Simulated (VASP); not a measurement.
# BeSe (F-43m) in VASP: a series of runs, part 2 of 2

VASP 6.6.1. Earlier steps stand in the parts before.

## 3. Single point, r2SCAN (volume scaled by 0.98)

Input file POSCAR:

```
BeSe
1.0
    0.0000000000      2.5666261436      2.5666261436
    2.5666261436      0.0000000000      2.5666261436
    2.5666261436      2.5666261436      0.0000000000
Be Se
1 1
Direct
    0.0000000000      0.0000000000      0.0000000000
    0.7500000000      0.7500000000      0.7500000000
```

Input file INCAR.step1:

```
SYSTEM = BeSe
PREC = Accurate
ENCUT = 520
ISMEAR = -1
SIGMA = 0.03
LREAL = .FALSE.
LASPH = .TRUE.
NELM = 80
NBANDS = 11
GGA = PE
ALGO = Normal
EDIFF = 1E-4
LWAVE = .TRUE.
LCHARG = .FALSE.
```

Input file INCAR.step2:

```
SYSTEM = BeSe
PREC = Accurate
ENCUT = 520
EDIFF = 1E-6
ISMEAR = -1
SIGMA = 0.03
LREAL = .FALSE.
LASPH = .TRUE.
NELM = 80
ALGO = Normal
ISIF = 2
LWAVE = .FALSE.
LCHARG = .TRUE.
METAGGA = R2SCAN
LMIXTAU = .TRUE.
LELF = .TRUE.
LVHAR = .TRUE.
NBANDS = 11
ISTART = 1
```

Input file KPOINTS:

```
regular mesh
0
G
  8 8 8
  0 0 0
```

Potentials or basis: VASP PAW PBE potentials, release 64 (Be, Se).

On the command line:

```console
$ cat potpaw_PBE.64/Be/POTCAR potpaw_PBE.64/Se/POTCAR > POTCAR
$ cp INCAR.step1 INCAR
$ mpirun -np 1 vasp_std > vasp.out
$ cp INCAR.step2 INCAR
$ mpirun -np 1 vasp_std > vasp.out
```

OUTCAR:

```text
SYSTEM = BeSe
   PREC = Accurate
   ENCUT = 520
   EDIFF = 1E-6
   ISMEAR = -1
   LREAL = .FALSE.
   LASPH = .TRUE.
   NELM = 80
   ISIF = 2
   METAGGA = R2SCAN
   ISTART = 1

 ion  position               nearest neighbor table
   1  0.000  0.000  0.000-   2 2.22   2 2.22   2 2.22   2 2.22
   2  0.750  0.750  0.750-   1 2.22   1 2.22   1 2.22   1 2.22

  LATTYP: Found a face centered cubic cell.
 ALAT       =     5.1332522872

  Lattice vectors:

 A1 = (   0.0000000000,   2.5666261436,   2.5666261436)
 A2 = (   2.5666261436,   0.0000000000,   2.5666261436)
 A3 = (   2.5666261436,   2.5666261436,   0.0000000000)

Analysis of symmetry for initial positions (statically):
=====================================================================
 Subroutine PRICEL returns:
 Original cell was already a primitive cell.

 Routine SETGRP: Setting up the symmetry group for a
 face centered cubic supercell.

 Subroutine GETGRP returns: Found 24 space group operations
 (whereof 24 operations were pure point group operations)
 out of a pool of 48 trial point group operations.

[... 172 lines left out ...]
      2       3.1749      2.00000
      3       3.1749      2.00000
      4       3.1749      2.00000
      5       8.3500      0.00000
      6       8.7628      0.00000
      7       8.7628      0.00000
      8       8.7628      0.00000
      9      16.1997      0.00000
     10      16.3385      0.00000
     11      16.3385      0.00000
[... 309 lines left out ...]
 k-point    24 :      -0.3750    0.2500    0.1250
  band No.  band energies     occupation
      1      -9.5196      2.00000
      2      -2.2192      2.00000
      3       0.2359      2.00000
      4       1.2570      2.00000
      5       9.2542      0.00000
      6       9.4827      0.00000
      7      12.2684      0.00000
      8      13.6820      0.00000
      9      14.3454      0.00000
     10      18.6528      0.00000
     11      18.8723      0.00000

 [... further k-points ...]

------------------------ aborting loop because EDIFF is reached ----------------------------------------

  FORCE on cell =-STRESS in cart. coord.  units (eV):
  Direction    XX          YY          ZZ          XY          YZ          ZX
  --------------------------------------------------------------------------------------
  -------------------------------------------------------------------------------------
  Total        0.3526220      0.3526220      0.3526220      0.0000000      0.0000000      0.0000000
  in kB       16.7071425     16.7071425     16.7071425      0.0000000      0.0000000      0.0000000
  external PRESSURE =      16.7071425 kB  Pullay stress =       0.0000000 kB

 VOLUME and BASIS-vectors are now :
 -----------------------------------------------------------------------------
  energy-cutoff  :      520.00
  volume of cell :       33.82
      direct lattice vectors                 reciprocal lattice vectors
     0.000000000  2.566626144  2.566626144    -0.194808270  0.194808270  0.194808270
     2.566626144  0.000000000  2.566626144     0.194808270 -0.194808270  0.194808270
     2.566626144  2.566626144  0.000000000     0.194808270  0.194808270 -0.194808270

 POSITION                                       TOTAL-FORCE (eV/Angst)
 -----------------------------------------------------------------------------------
      0.00000      0.00000      0.00000         0.000000      0.000000      0.000000
      3.84994      3.84994      3.84994        -0.000000     -0.000000     -0.000000
 -----------------------------------------------------------------------------------
    total drift:                               -0.000000     -0.000000     -0.000000

  FREE ENERGIE OF THE ION-ELECTRON SYSTEM (eV)
  ---------------------------------------------------
  free  energy   TOTEN  =       -20.5251423033 eV

  energy  without entropy=      -20.5251423033  energy(sigma->0) =      -20.52514230
```

OUTCAR.step1:

```text
SYSTEM = BeSe
   PREC = Accurate
   ENCUT = 520
   ISMEAR = -1
   LREAL = .FALSE.
   LASPH = .TRUE.
[... 557 lines left out ...]
      0.00000      0.00000      0.00000         0.000000      0.000000      0.000000
      3.84994      3.84994      3.84994        -0.000000     -0.000000     -0.000000
 -----------------------------------------------------------------------------------
    total drift:                               -0.000000     -0.000000     -0.000000

  FREE ENERGIE OF THE ION-ELECTRON SYSTEM (eV)
  ---------------------------------------------------
  free  energy   TOTEN  =        -8.8525552801 eV

  energy  without entropy=       -8.8525552801  energy(sigma->0) =       -8.85255528
```

It took 24 s on 1 thread of Intel Xeon 6975P-C (Granite Rapids), shared host; peak memory 0.16 GiB.

Results:

```
Free energy            : -20.5251 eV
Pressure               : 1.7 GPa
Band gap on the k mesh : 3.09 eV, indirect (least direct gap 5.18 eV)
```

Caveat: the PAW data sets were made with another functional, which shifts forces and pressure a little. A k mesh can miss the band edges.

## 4. Single point, r2SCAN (volume scaled by 1.02)

Input file POSCAR:

```
BeSe
1.0
    0.0000000000      2.6010816127      2.6010816127
    2.6010816127      0.0000000000      2.6010816127
    2.6010816127      2.6010816127      0.0000000000
Be Se
1 1
Direct
    0.0000000000      0.0000000000      0.0000000000
    0.7500000000      0.7500000000      0.7500000000
```

Input file INCAR.step1:

```
SYSTEM = BeSe
PREC = Accurate
ENCUT = 520
ISMEAR = -1
SIGMA = 0.03
LREAL = .False.
LASPH = .True.
NELM = 80
NBANDS = 11
GGA = PE
ALGO = Normal
EDIFF = 1E-4
LWAVE = .True.
LCHARG = .False.
```

Input file INCAR.step2:

```
SYSTEM = BeSe
PREC = Accurate
ENCUT = 520
EDIFF = 1E-6
ISMEAR = -1
SIGMA = 0.03
LREAL = .False.
LASPH = .True.
NELM = 80
ALGO = Normal
ISIF = 2
LWAVE = .False.
LCHARG = .False.
METAGGA = R2SCAN
LMIXTAU = .True.
NBANDS = 11
ISTART = 1
```

Input file KPOINTS:

```
regular mesh
0
Gamma
  8 8 8
  0 0 0
```

Potentials or basis: VASP PAW PBE potentials, release 64 (Be, Se).

On the command line:

```console
$ cat potpaw_PBE.64/Be/POTCAR potpaw_PBE.64/Se/POTCAR > POTCAR
$ cp INCAR.step1 INCAR
$ mpirun -np 1 vasp_std > vasp.out
$ cp INCAR.step2 INCAR
$ mpirun -np 1 vasp_std > vasp.out
```

OUTCAR:

```text
SYSTEM = BeSe
   PREC = Accurate
   ENCUT = 520
   EDIFF = 1E-6
   ISMEAR = -1
   LREAL = .False.
   LASPH = .True.
   NELM = 80
   ISIF = 2
   METAGGA = R2SCAN
   ISTART = 1

 ion  position               nearest neighbor table
   1  0.000  0.000  0.000-   2 2.25   2 2.25   2 2.25   2 2.25
   2  0.750  0.750  0.750-   1 2.25   1 2.25   1 2.25   1 2.25

  LATTYP: Found a face centered cubic cell.
 ALAT       =     5.2021632254

  Lattice vectors:

[... 522 lines left out ...]

------------------------ aborting loop because EDIFF is reached ----------------------------------------

  FORCE on cell =-STRESS in cart. coord.  units (eV):
  Direction    XX          YY          ZZ          XY          YZ          ZX
  --------------------------------------------------------------------------------------
  -------------------------------------------------------------------------------------
  Total       -0.3379541     -0.3379541     -0.3379541     -0.0000000     -0.0000000     -0.0000000
  in kB      -15.3842511    -15.3842511    -15.3842511     -0.0000000     -0.0000000     -0.0000000
  external PRESSURE =     -15.3842511 kB  Pullay stress =       0.0000000 kB

 VOLUME and BASIS-vectors are now :
 -----------------------------------------------------------------------------
  energy-cutoff  :      520.00
  volume of cell :       35.20
      direct lattice vectors                 reciprocal lattice vectors
     0.000000000  2.601081613  2.601081613    -0.192227725  0.192227725  0.192227725
     2.601081613  0.000000000  2.601081613     0.192227725 -0.192227725  0.192227725
     2.601081613  2.601081613  0.000000000     0.192227725  0.192227725 -0.192227725

 POSITION                                       TOTAL-FORCE (eV/Angst)
 -----------------------------------------------------------------------------------
      0.00000      0.00000      0.00000        -0.000000     -0.000000     -0.000000
      3.90162      3.90162      3.90162         0.000000      0.000000      0.000000
 -----------------------------------------------------------------------------------
    total drift:                               -0.000000     -0.000000     -0.000000

  FREE ENERGIE OF THE ION-ELECTRON SYSTEM (eV)
  ---------------------------------------------------
  free  energy   TOTEN  =       -20.5253664547 eV

  energy  without entropy=      -20.5253664547  energy(sigma->0) =      -20.52536645
```

OSZICAR.step1:

```text
N       E                     dE             d eps       ncg     rms          rms(c)
DAV:   1     0.211245671566E+02    0.21125E+02   -0.36418E+03   638   0.606E+02
DAV:   2    -0.772504018310E+01   -0.28850E+02   -0.27634E+02   855   0.104E+02
DAV:   3    -0.895520281984E+01   -0.12302E+01   -0.12282E+01   813   0.225E+01
DAV:   4    -0.896111206032E+01   -0.59092E-02   -0.59088E-02   751   0.177E+00
DAV:   5    -0.896113212839E+01   -0.20068E-04   -0.20068E-04   816   0.103E-01    0.324E+00
DAV:   6    -0.888487626618E+01    0.76256E-01   -0.44058E-02   735   0.107E+00    0.202E+00
DAV:   7    -0.885684276696E+01    0.28033E-01   -0.80520E-02   780   0.147E+00    0.241E-01
DAV:   8    -0.885786772879E+01   -0.10250E-02   -0.21644E-03   704   0.259E-01    0.728E-02
DAV:   9    -0.885811421485E+01   -0.24649E-03   -0.30809E-04   796   0.110E-01    0.331E-02
DAV:  10    -0.885811878426E+01   -0.45694E-05   -0.13999E-05   397   0.189E-02
   1 F= -.88581188E+01 E0= -.88581188E+01  d E =-.909517E-11
```

Run time: 22 s. Hardware: 1 thread of Intel Xeon 6975P-C (Granite Rapids), shared host; peak memory 0.16 GiB.

What came out:

```yaml
Free_energy: -20.5254 eV
Pressure: -1.5 GPa
Band_gap_on_the_k_mesh: 3.17 eV, indirect (least direct gap 4.86 eV)
```

Caveat: the PAW data sets were made with another functional, which shifts forces and pressure a little. A k mesh can miss the band edges.

## 5. Overview

```csv
cell,gap on the mesh (eV),pressure (GPa)
as given,3.13,0.0
volume scaled by 0.98,3.09,1.7
volume scaled by 1.02,3.17,-1.5
```

Alike in all rows: task single point; level r2SCAN; potentials or basis VASP PAW PBE potentials, release 64 (Be, Se); no spin polarisation; k mesh 8 × 8 × 8; cutoff (eV) 520; smearing fermi-dirac 0.03 eV.

Caveats: the PAW data sets were made with another functional, which shifts forces and pressure a little.

Absolute energies hang on the potentials; compare differences alone.
